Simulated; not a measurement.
## How much do the gradients of GaAsO4 depend on the method?

Cell: a computed structure from the Materials Project (it need not be an observed phase), ions relaxed with PBE at fixed cell.

Space group P3_121 (No. 152); a = 4.9859, c = 11.4627 Å, γ = 120.00°.

```csv
site,Wyckoff,site symmetry,x,y,z
Ga,3a,.2.,0.4481,0.0000,0.3333
As,3b,.2.,0.4460,0.0000,0.8333
O7,6c,1,0.3005,0.3914,0.1304
O13,6c,1,0.3923,0.3224,0.3811
```

One atom of each set is listed.

First run. All values are calculated (DFT, PBE, plane waves and PAW, scalar-relativistic, 420 eV cutoff, Γ-centred 5×5×2 k-points, Fermi–Dirac smearing 0.02 eV), not measured.

| site | V_zz (10²¹ V/m²) | η |
| --- | --- | --- |
| Ga | -2.16 | 0.49 |
| As | -0.85 | 0.17 |
| O7 | 13.91 | 0.51 |
| O13 | 13.87 | 0.57 |

Second run. The same atoms and settings, except that the functional is r2SCAN and the cutoff is 500 eV.

Q: Given the first result, estimate the second.

A: 

```tsv
site	V_zz	η	change of V_zz
Ga	-2.19	0.45	-0.03
As	-1.00	0.12	-0.15
O7	14.06	0.48	+0.15
O13	14.05	0.55	+0.18
```

The largest change of V_zz is on O13, from 13.87 to 14.05. In per cent, |V_zz| changes by +1 on Ga, +17 on As, +1 on O (all sites that start above 0.5).

For the second run: The largest force is 0.6 eV/Å, so the atoms aren't at the calculated equilibrium and relaxing them would move these values.

Time and hardware: of two timed runs behind this (inputs of 18 atoms), the shorter needed 51 s of wall time and the longer 68 s, on one thread of Intel Xeon Platinum 8375C (Ice Lake). Launch command: `dft run input.yaml --threads 1 --pin off --max-ram 2560MiB --backend cpu --events-out ev --progress --plain --runs-dir out`. The hosts were shared, so the times are rough. The program was a development build.
